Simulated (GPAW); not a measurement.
Runs of GPAW 26.7.0 on Ge. Symmetry: I4_1/amd, No. 141, tetragonal system. The conventional cell has a = 5.149 Å, b = 5.149 Å, c = 2.795 Å, α = 90.00°, β = 90.00°, γ = 90.00°. Ge (site symmetry -4m2) has 6 Ge at 2.67 to 2.79 Å as nearest neighbours. This isn't the form of Ge at room conditions, which is diamond.

```tsv
task	level	potentials or basis	spin	cell	k mesh	optimizer	fmax	max steps	band path	band points	gap on the mesh (eV)	pressure (GPa)	relaxed volume (Å³/atom)
relaxation of cell and atoms	RPBE	the program's PAW data sets (release 1.2.1) made for this functional, pw	off	relaxed	11 × 11 × 11	BFGS	0.05 eV/Å	100	-	-	none	0.2	19.68
band structure	revPBE	the program's PAW data sets (release 1.2.1) made for this functional, pw	off	as given	11 × 11 × 11	-	-	-	GXMGZPNZ1M,XP	60	-	4.3	-
relaxation of cell and atoms	revPBE+D4	the program's PAW data sets (release 1.2.1) made for this functional, pw	off	relaxed	8 × 8 × 8	BFGS	0.02 eV/Å	60	-	-	none	0.0	18.29
relaxation of cell and atoms	RPBE	the program's PAW data sets (release 1.2.1) made for this functional, pw	off	relaxed to -2 GPa	8 × 8 × 8	LBFGS	0.05 eV/Å	60	-	-	none	-2.1	-
band structure	revTPSS	GPAW PAW data sets (gpaw-data 1.2.1), pw	SOC, no magnetisation	as given	8 × 8 × 8	-	-	-	GXMGZPNZ1M,XP	60	-	(b)	-
relaxation of cell and atoms	revPBE	the program's PAW data sets (release 1.2.1) made for this functional, pw	off	relaxed	11 × 11 × 11	BFGS	0.05 eV/Å	60	-	-	none	0.2	(c)
relaxation of cell and atoms	LDA	the program's PAW data sets (release 1.2.1) made for this functional, pw	off	relaxed	8 × 8 × 8	LBFGS	0.02 eV/Å	100	-	-	none	0.0	17.95
single point	TB-mBJ	GPAW PAW data sets for LDA (gpaw-data 1.2.1), pw	off	as given	8 × 8 × 8	-	-	-	-	-	none	-	-
band structure	RPBE	the program's PAW data sets (release 1.2.1) made for this functional, pw	off	as given	11 × 11 × 11	-	-	-	GXMGZPNZ1M,XP	100	-	(a)	-
relaxation of cell and atoms	r2SCAN+D4	GPAW PAW data sets (gpaw-data 1.2.1), pw	off	relaxed	8 × 8 × 8	LBFGS	0.01 eV/Å	60	-	-	none	0.0	18.37
```

Alike in all rows: cutoff (eV) 600; smearing fermi-dirac 0.05 eV.

Q: Estimate the missing entries.

A: (a) 4.8; (b) -1.7; (c) 19.56.

Caveats: the real-space grid changes only in steps as the cell moves (some runs); the PAW data sets were made with another functional, which shifts forces and pressure a little (some runs); pairwise dispersion overbinds metals, which lowers pressure and volume (some runs); spin-orbit coupling was added after a scalar SCF, so levels and gaps hold it while energy, forces, pressure and moments don't (some runs); this program's spin-orbit splittings come out too wide for heavy elements (some runs); a model potential gives levels but no total energy (some runs).

A k mesh can miss the band edges, and rows without SOC leave out spin-orbit coupling on Ge.

A gap of «none» marks a metal or a gap under the smearing width.

Runs at the PBE level aren't shown here.

Cost: 10 timed runs behind this (inputs of 2 atoms) took 40 s to 7.4 min of wall time each (median 99 s), on one thread of Arm Neoverse V1 or Arm Neoverse V2. Of these: TB-mBJ single point, 40 s; RPBE band structure, 55 s; revPBE+D4 cell relaxation, 97 s; revPBE cell relaxation, 1.7 min; revTPSS band structure, 2 min; r2SCAN+D4 cell relaxation, 7.4 min. The times give a sense of scale, and aren't a controlled comparison. The hosts were shared with other jobs.
